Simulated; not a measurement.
## Fm-3m: 4 crystals compared

All 4 crystals share space group Fm-3m (No. 225) and the same kinds of sites, 2 atoms in the primitive cell. They are database entries and needn't be the stable phases. The set is a selection: crystals with an unstable lattice, a very soft shear in a metal or doubtful stress slopes were left out. Cells are relaxed by PAW under the functional.

Quantity: elastic moduli (Hill averages, relaxed ions; θ_D from sound speeds over directions). Level: r²SCAN, all-electron LAPW, scalar-relativistic.

```
crystal  cell (conventional)  k mesh  smearing (eV)
   AgBr          a = 5.785 Å   6×6×6           none
    CsH          a = 6.376 Å   8×8×8           none
     KF          a = 5.318 Å   8×8×8           none
    KCl          a = 6.293 Å   8×8×8           none
```

**Question.** Rank them by B, lowest first.
A. AgBr
B. KF
C. CsH
D. KCl

**Answer.** C (9.7 GPa), D (19.1 GPa), B (35.3 GPa), A (45.4 GPa).

All values:

| crystal | B (GPa) | G (GPa) | C11 (GPa) | C44 (GPa) | ν | θ_D (K) |
| --- | --- | --- | --- | --- | --- | --- |
| AgBr | 45.4 | 10.2 | 66.3 | 7.6 | 0.396 | 145 |
| CsH | 9.7 | 6.7 | 24.7 | 4.6 | 0.221 | 141 |
| KF | 35.3 | 18.2 | 77.3 | 12.4 | 0.280 | 326 |
| KCl | 19.1 | 10.5 | 45.9 | 6.5 | 0.269 | 234 |

Time and hardware: 4 timed runs behind this (r2SCAN elastic-constant; inputs of 2 atoms) needed 31 to 77 s of wall time each, on one thread of various Arm Neoverse and Intel Xeon processors. Launch command: `dft run input.yaml --threads 1 --pin off --max-ram 2560MiB --backend cpu --events-out ev --progress --plain --runs-dir out`. The hosts were shared with other jobs. The program was a development build.
